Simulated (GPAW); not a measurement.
# AlAs (F-43m) in GPAW: notebook, part 2 of 3

GPAW 26.7.0. Earlier steps stand in the parts before.

### 3 Equation of state, optPBE-vdW

run.py

```python
import spglib
from ase import Atoms
from ase.eos import EquationOfState
from ase.io import Trajectory, read
from ase.units import GPa
from gpaw import GPAW, PW

atoms = read('AlAs.cif')
cell, positions, numbers = spglib.find_primitive(
    (atoms.cell[:], atoms.get_scaled_positions(), atoms.numbers), symprec=1e-4)
atoms = Atoms(numbers, cell=cell, scaled_positions=positions, pbc=True)

traj = Trajectory('eos.traj', 'w')
volumes, energies = [], []
for x in [0.94, 0.96, 0.98, 1.0, 1.02, 1.04, 1.06]:
    a = atoms.copy()
    a.set_cell(atoms.cell * x**(1 / 3), scale_atoms=True)
    calc = GPAW(mode=PW(600),
                xc={'name': 'optPBE-vdW', 'backend': 'libvdwxc'},
                kpts={'size': (8, 8, 8), 'gamma': True},
                occupations={'name': 'fermi-dirac', 'width': 0.05},
                nbands=11,
                convergence={'density': 1e-05, 'energy': 1e-05},
                maxiter=150,
                txt=f'eos-{x:.2f}.txt')
    a.calc = calc
    energies.append(a.get_potential_energy(force_consistent=True))
    volumes.append(a.get_volume())
    calc.write(f'eos-{x:.2f}.gpw')
    traj.write(a)
    print(f'{x:.2f} {volumes[-1]:10.4f} A^3 {energies[-1]:14.6f} eV', flush=True)

v0, e0, B = EquationOfState(volumes, energies, eos='birchmurnaghan').fit()
print(f'V0 = {v0:.4f} A^3, E0 = {e0:.6f} eV, B0 = {B / GPa:.2f} GPa')
```

AlAs.cif

```cif
data_AlAs
_cell_length_a 5.66080000
_cell_length_b 5.66080000
_cell_length_c 5.66080000
_cell_angle_alpha 90.00000000
_cell_angle_beta 90.00000000
_cell_angle_gamma 90.00000000
_space_group_name_H-M_alt 'F-43m'
_space_group_name_Hall 'F -4 2 3'
_space_group_IT_number 216
loop_
_space_group_symop_operation_xyz
'x,y,z'
'y,-x,-z'
'-x,-y,z'
'-y,x,-z'
'x,-y,-z'
'y,x,z'
'-x,y,-z'
'-y,-x,z'
'z,x,y'
'-z,y,-x'
'z,-x,-y'
'-z,-y,x'
'-z,x,-y'
'z,y,x'
'-z,-x,y'
'z,-y,-x'
'y,z,x'
'-x,-z,y'
'-y,z,-x'
'x,-z,-y'
'-y,-z,x'
'x,z,y'
'y,-z,-x'
'-x,z,-y'
'x,y+1/2,z+1/2'
'y,-x+1/2,-z+1/2'
'-x,-y+1/2,z+1/2'
'-y,x+1/2,-z+1/2'
'x,-y+1/2,-z+1/2'
'y,x+1/2,z+1/2'
'-x,y+1/2,-z+1/2'
'-y,-x+1/2,z+1/2'
'z,x+1/2,y+1/2'
'-z,y+1/2,-x+1/2'
'z,-x+1/2,-y+1/2'
'-z,-y+1/2,x+1/2'
'-z,x+1/2,-y+1/2'
'z,y+1/2,x+1/2'
'-z,-x+1/2,y+1/2'
'z,-y+1/2,-x+1/2'
'y,z+1/2,x+1/2'
'-x,-z+1/2,y+1/2'
'-y,z+1/2,-x+1/2'
'x,-z+1/2,-y+1/2'
'-y,-z+1/2,x+1/2'
'x,z+1/2,y+1/2'
'y,-z+1/2,-x+1/2'
'-x,z+1/2,-y+1/2'
'x+1/2,y,z+1/2'
'y+1/2,-x,-z+1/2'
'-x+1/2,-y,z+1/2'
'-y+1/2,x,-z+1/2'
'x+1/2,-y,-z+1/2'
'y+1/2,x,z+1/2'
'-x+1/2,y,-z+1/2'
'-y+1/2,-x,z+1/2'
'z+1/2,x,y+1/2'
'-z+1/2,y,-x+1/2'
'z+1/2,-x,-y+1/2'
'-z+1/2,-y,x+1/2'
'-z+1/2,x,-y+1/2'
'z+1/2,y,x+1/2'
'-z+1/2,-x,y+1/2'
'z+1/2,-y,-x+1/2'
'y+1/2,z,x+1/2'
'-x+1/2,-z,y+1/2'
'-y+1/2,z,-x+1/2'
'x+1/2,-z,-y+1/2'
'-y+1/2,-z,x+1/2'
'x+1/2,z,y+1/2'
'y+1/2,-z,-x+1/2'
'-x+1/2,z,-y+1/2'
'x+1/2,y+1/2,z'
'y+1/2,-x+1/2,-z'
'-x+1/2,-y+1/2,z'
'-y+1/2,x+1/2,-z'
'x+1/2,-y+1/2,-z'
'y+1/2,x+1/2,z'
'-x+1/2,y+1/2,-z'
'-y+1/2,-x+1/2,z'
'z+1/2,x+1/2,y'
'-z+1/2,y+1/2,-x'
'z+1/2,-x+1/2,-y'
'-z+1/2,-y+1/2,x'
'-z+1/2,x+1/2,-y'
'z+1/2,y+1/2,x'
'-z+1/2,-x+1/2,y'
'z+1/2,-y+1/2,-x'
'y+1/2,z+1/2,x'
'-x+1/2,-z+1/2,y'
'-y+1/2,z+1/2,-x'
'x+1/2,-z+1/2,-y'
'-y+1/2,-z+1/2,x'
'x+1/2,z+1/2,y'
'y+1/2,-z+1/2,-x'
'-x+1/2,z+1/2,-y'
loop_
_atom_site_label
_atom_site_type_symbol
_atom_site_symmetry_multiplicity
_atom_site_Wyckoff_symbol
_atom_site_fract_x
_atom_site_fract_y
_atom_site_fract_z
_atom_site_occupancy
As1 As 4 c 0.2500000000 0.2500000000 0.2500000000 1
Al1 Al 4 a 0.0000000000 0.0000000000 0.0000000000 1
```

Potentials or basis: GPAW PAW data sets (gpaw-data 1.2.1), pw.

Run with:

```console
$ OMP_NUM_THREADS=1 python run.py
```

What it wrote:

```text
__  _  _
 | _ |_)|_||  |
 |__||  | ||/\| - 26.7.0

Input parameters:
  mode=PW(ecut=600.0),
  convergence={'density': 1e-05, 'energy': 1e-05},
  kpts=MonkhorstPack(size=(8, 8, 8), gamma=True),
  maxiter=150,
  nbands=11,
  occupations=Occupations(name='fermi-dirac', width=0.05),
  xc=XC(name='optPBE-vdW', backend='libvdwxc')

Diagonalizing LCAO Hamiltonian
Converting LCAO to pw mode

           As

       Al

Atoms  # Å, Bohr magnetons
|   | symbol |        x |        y |        z |    initial magnetic moments |
|---|--------|----------|----------|----------|-----------------------------|
| 0 |     As | 1.386310 | 1.386310 | 1.386310 | ( 0.0000,  0.0000,  0.0000) |
| 1 |     Al | 0.000000 | 0.000000 | 0.000000 | ( 0.0000,  0.0000,  0.0000) |

Unit cell  # Å
| periodic |        x |        y |        z |  lengths |    angles |
|----------|----------|----------|----------|----------|-----------|
|      yes | 0.000000 | 2.772621 | 2.772621 | 3.921078 | 60.000000 |
|      yes | 2.772621 | 0.000000 | 2.772621 | 3.921078 | 60.000000 |
|      yes | 2.772621 | 2.772621 | 0.000000 | 3.921078 | 60.000000 |

Number of symmetries: 24
Symmetry operations  # r_c * U_cc + t_c -> r_c
|    | kind |            matrix            |
|----|------|------------------------------|
|  0 |  E   |  1, 0, 0,  0, 1, 0,  0, 0, 1 |
|  1 |  σ   |  1, 0, 0,  0, 0, 1,  0, 1, 0 |
|  2 |  σ   |  1, 0,-1,  0, 1,-1,  0, 0,-1 |
|  3 |  C3  |  1, 0,-1,  0, 0,-1,  0, 1,-1 |
|  4 |  C3  |  1,-1, 0,  0,-1, 1,  0,-1, 0 |
|  5 |  σ   |  1,-1, 0,  0,-1, 0,  0,-1, 1 |
|  6 |  σ   |  0, 1, 0,  1, 0, 0,  0, 0, 1 |
|  7 |  C3  |  0, 1, 0,  0, 0, 1,  1, 0, 0 |
|  8 |  C2  |  0, 1,-1,  1, 0,-1,  0, 0,-1 |
|  9 |  S4  |  0, 1,-1,  0, 0,-1,  1, 0,-1 |
| 10 |  C3  |  0, 0, 1,  1, 0, 0,  0, 1, 0 |
| 11 |  σ   |  0, 0, 1,  0, 1, 0,  1, 0, 0 |
| 12 |  S4  |  0, 0,-1,  1, 0,-1,  0, 1,-1 |
| 13 |  C3  |  0, 0,-1,  0, 1,-1,  1, 0,-1 |
| 14 |  S4  |  0,-1, 1,  1,-1, 0,  0,-1, 0 |
| 15 |  C2  |  0,-1, 1,  0,-1, 0,  1,-1, 0 |
| 16 |  C3  |  0,-1, 0,  1,-1, 0,  0,-1, 1 |
| 17 |  S4  |  0,-1, 0,  0,-1, 1,  1,-1, 0 |
| 18 |  S4  | -1, 1, 0, -1, 0, 1, -1, 0, 0 |
| 19 |  C3  | -1, 1, 0, -1, 0, 0, -1, 0, 1 |
| 20 |  C3  | -1, 0, 1, -1, 1, 0, -1, 0, 0 |
| 21 |  S4  | -1, 0, 1, -1, 0, 0, -1, 1, 0 |
| 22 |  σ   | -1, 0, 0, -1, 1, 0, -1, 0, 1 |
| 23 |  C2  | -1, 0, 0, -1, 0, 1, -1, 1, 0 |

BZ-sampling:
  Number of BZ points: 512
  Number of IBZ points: 29

  Monkhorst-Pack size: [8, 8, 8]
  Monkhorst-Pack shift: [0.0625, 0.0625, 0.0625]

K-points  # in reciprocal-cell coordinates
|     |                                coordinates |     weight |
[... 55 lines left out ...]
    |   4p |  3.000 |      -5.196 |    1.058 |
    |    s |        |      12.725 |    1.058 |
    |    p |        |      22.016 |    1.058 |
    |    d |        |       0.000 |    1.058 |

    Using partial waves for As as LCAO basis

  Al:
    name:    Aluminium
    Z:       13.0
    valence: 3
    core:    10
    charge:  0.0  # [|e|]
    compensation charges:
      type: gauss
      rc: 0.34  # [Å]
      lmax: 2
    cutoffs:
      filter: 1.91  # [Å]
      core: 2.36  # [Å]
    projectors
    | kind |    occ | energy [eV] | rcut [Å] |
    |------|--------|-------------|----------|
    |   3s |  2.000 |      -7.753 |    1.085 |
    |   3p |  1.000 |      -2.712 |    1.085 |
    |    s |        |      19.459 |    1.085 |
    |    p |        |      24.499 |    1.085 |
    |    d |        |       0.000 |    1.085 |

    Using partial waves for Al as LCAO basis

Reference energy: -68106.396865  # eV

eigensolver:
  PPCG
  Converge bands: occupied
  niter=2

density mixing:
  MSR1-Mixer
  Pratt-step length: 0.05
  Maximum mixing coefficient: 0.75
  Old densities: 10
  SVD Regularization: 0.005
  Good broyden scale: 1.0
  Trust region scale: 1.0
  Backstep threshold: 4.0
  History deletion threshold: 6.0
  Fourier metric: weight=20.0, sigma=0.015

occupation numbers:
  Fermi-Dirac:
    width: 0.0500  # eV

poisson solver:
  ecut: 4800.0  # eV

xc functional:
  name: vdW-optPBE with libvdwxc
  Mode: serial
  Semilocal: GGA_X_OPTPBE_VDW+LDA_C_PW with 2 nearest neighbor stencil
  Corresponding non-local functional: vdW-DF
  Local blocksize: 48 x 48 x 48
  PAW datasets: PBE

convergence criteria:
[... 6 lines left out ...]
|iter     | |      energy | eigst |  dens |
|---------|-|-------------|-------|-------|
|iter:   1| |  -32.911792 | -0.39 |       |
|iter:   2| |  -32.884850 | -2.59 | -0.81 |
|iter:   3| |  -32.772817 | -1.97 | -0.84 |
|iter:   4| |  -32.777550 | -3.62 | -1.45 |
|iter:   5| |  -32.778419 | -4.62 | -1.99 |
|iter:   6| |  -32.778475 | -5.85 | -2.72 |
|iter:   7| |  -32.778476c| -7.60c| -3.63 |
|iter:   8| |  -32.778477c| -8.15c| -4.03 |
|iter:   9| |  -32.778477c| -9.00c| -5.40c|

Converged in 9 steps
Energy contributions relative to reference atoms: (reference = -68106.396865)

Energy contributions:
  Kinetic:          28.292759
  Coulomb:         -24.572863
  Zero:             -0.028611
  External:          0.000000
  Xc:              -36.469762
  Entropy:          -0.000000
  Spinorbit:         0.000000
  ----------------------------
  Free energy:     -32.778477
  Extrapolated:    -32.778477

dipole moment: (-12.853451, -12.853451, -12.853451)  # |e|*Ang

Fermi level: 5.606
Eigenvalues  # (at kpt = [0.000, 0.000, 0.000])
| band index |      eig [eV] | occ [0-2] |
|------------|---------------|-----------|
|          0 |        -7.304 |     2.000 |
|          1 |         4.875 |     2.000 |
|          2 |         4.875 |     2.000 |
|          3 |         4.875 |     2.000 |
|          4 |         7.563 |     0.000 |
|          5 |         9.339 |     0.000 |
|          6 |         9.339 |     0.000 |
|          7 |         9.339 |     0.000 |
|          8 |        14.094 |     0.000 |
|          9 |        14.094 |     0.000 |
|         10 |        14.287 |     0.000 |

Gap: 1.448 eV
Transition (v -> c):
  (s=0, k=0, n=3, [0.00, 0.00, 0.00]) -> (s=0, k=24, n=4, [0.50, 0.50, 0.00])
Direct/indirect transitions are different
Direct gap: 2.689 eV
Transition at: (s=0, k=0, n=3, [0.00, 0.00, 0.00])
# Writing to eos-0.94.gpw (mode='')
```

What came out:

- Equilibrium volume: 23.87 Å³/atom
- Bulk modulus: 65 GPa
- Pressure derivative of the bulk modulus: 4.7 (rough: it moves with the points fitted)

Energy against volume, from the lowest point:
```tsv
volume (Å³/atom)	energy (meV/atom)
21.314	68.31
21.768	44.40
22.221	26.19
22.675	13.15
23.128	4.77
23.582	0.57
24.035	0.00
```

Caveat: the PAW data sets were made with another functional, which shifts forces and pressure a little. Zero-point motion and thermal expansion aren't in these numbers.

[end of part 2 of 3]
